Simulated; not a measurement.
## Sensitivity of the gradients in Sr3ScB3O9 to the input

Cell: a COD entry, taken as it stands.

Space group R-3:H (No. 148); a = 12.1350, c = 9.1840 Å, γ = 120.00°.

| site | Wyckoff | site symmetry | x | y | z |
| --- | --- | --- | --- | --- | --- |
| Sr | 18f | 1 | 0.7066 | 0.8032 | 0.6419 |
| Sc7 | 3b | -3. | 0.0000 | 0.0000 | 0.5000 |
| Sc8 | 3a | -3. | 0.0000 | 0.0000 | 0.0000 |
| B | 18f | 1 | 0.1927 | 0.1366 | 0.7661 |
| O15 | 18f | 1 | 0.4888 | 0.7016 | 0.5267 |
| O21 | 18f | 1 | 0.6714 | 0.5970 | 0.5198 |
| O27 | 18f | 1 | 0.0522 | 0.1644 | 0.3809 |

One atom of each set is listed; the run and its k-mesh use a cell of 32 atoms with edges of 7.65, 7.65, 7.65 Å.

Reference run. The numbers come from a DFT calculation (PBE, plane waves and PAW, scalar-relativistic, 420 eV cutoff, Γ-centred 3×3×3 k-points, Fermi–Dirac smearing 0.02 eV).

(1) The input is changed as follows: `basis.ecutwfc`: not typed → 58.8 Ry; `kpoints.mp_grid.shift`: not typed → [0.5, 0.5, 0.5]. What happens to V_zz (10²¹ V/m²) and η?

Answers

(1) 

```csv
site,V_zz reference,η reference,V_zz changed,η changed
Sr,-4.42,0.52,-4.43,0.52
Sc7,1.34,0.00,1.34,0.00
Sc8,-1.24,0.00,-1.25,0.00
B,2.58,0.17,2.58,0.16
O15,-5.77,0.71,-5.78,0.71
O21,-6.13,0.42,-6.14,0.42
O27,-5.53,0.77,-5.55,0.77
```

No V_zz moves by more than 0.02. SCF iterations: 8 and 8.

On the reference run: The largest force is 0.5 eV/Å, so the atoms aren't at the calculated equilibrium and relaxing them would move these values. Without spin–orbit coupling (the program notes it for Sr) the gradients can shift by some per cent, and by up to a factor of two, as the program warns.

Timing: of two timed runs behind this (inputs of 32 atoms), the shorter took 39 s of wall time and the longer 1.8 min, on one thread of Arm Neoverse V2. Launch command: `dft run input.yaml --threads 1 --pin off --max-ram 3072MiB --backend cpu --events-out ev --progress --plain --runs-dir out`. The hosts were shared, so the times are rough. The program was a development build.
